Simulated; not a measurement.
Write the native input for the program that does the following.

```
Task                : single point
Functional          : PBE
Potentials or basis : built-in PAW
Cutoff              : 420 eV (not typed: the program's choice for these potentials)
k mesh              : 8 × 8 × 8
Occupations         : gaussian, width 0.015 eV
Spin                : no spin polarisation
```

The system is GaSe.

```
Se Ga
1.0
     1.88709    1.08951    8.70470
    -1.88709    1.08951    8.70470
     0.00000   -2.17902    8.70470
Se Ga
2 2
Direct
  0.57597 0.57597 0.57597
  0.75767 0.75767 0.75767
  0.95354 0.95354 0.95354
  0.04681 0.04681 0.04681
```

Measurements of this composition are mostly on another form, of space group No. 187.

The input as run:

input.yaml

```yaml
crystal:
  lattice:
    - [1.8870902652, 1.0895120726, 8.7046986292]
    - [-1.8870902652, 1.0895120726, 8.7046986292]
    - [0.0, -2.1790241452, 8.7046986292]
  atoms:
    - { symbol: Se, position: [0.57597467, 0.57597467, 0.57597467] }
    - { symbol: Se, position: [0.75767237, 0.75767237, 0.75767237] }
    - { symbol: Ga, position: [0.95353952, 0.95353952, 0.95353952] }
    - { symbol: Ga, position: [0.04681344, 0.04681344, 0.04681344] }
hamiltonian:
  xc: pbe
  pseudopotentials: { kind: paw }
kpoints:
  mp_grid: { grid: [8, 8, 8] }
scf:
  occupations: { method: gaussian, width: 0.015 }
output:
  forces: true
  stress: true
  eigenvalues: true
```

Potentials or basis: built-in PAW.

Launch:

```sh
$ dft run input.yaml --threads 2 --pin off --max-ram 5632MiB --backend cpu --events-out ev --progress --plain --runs-dir out
```

Results of the run:

```
Pressure               : 1.9 GPa
Largest force          : 0.279 eV/Å
Band gap on the k mesh : 1.34 eV, direct
```

Wall time 11 s on 2 threads of Intel(R) Xeon(R) Processor @ 2.70GHz, on a shared host, peak memory 0.49 GiB.
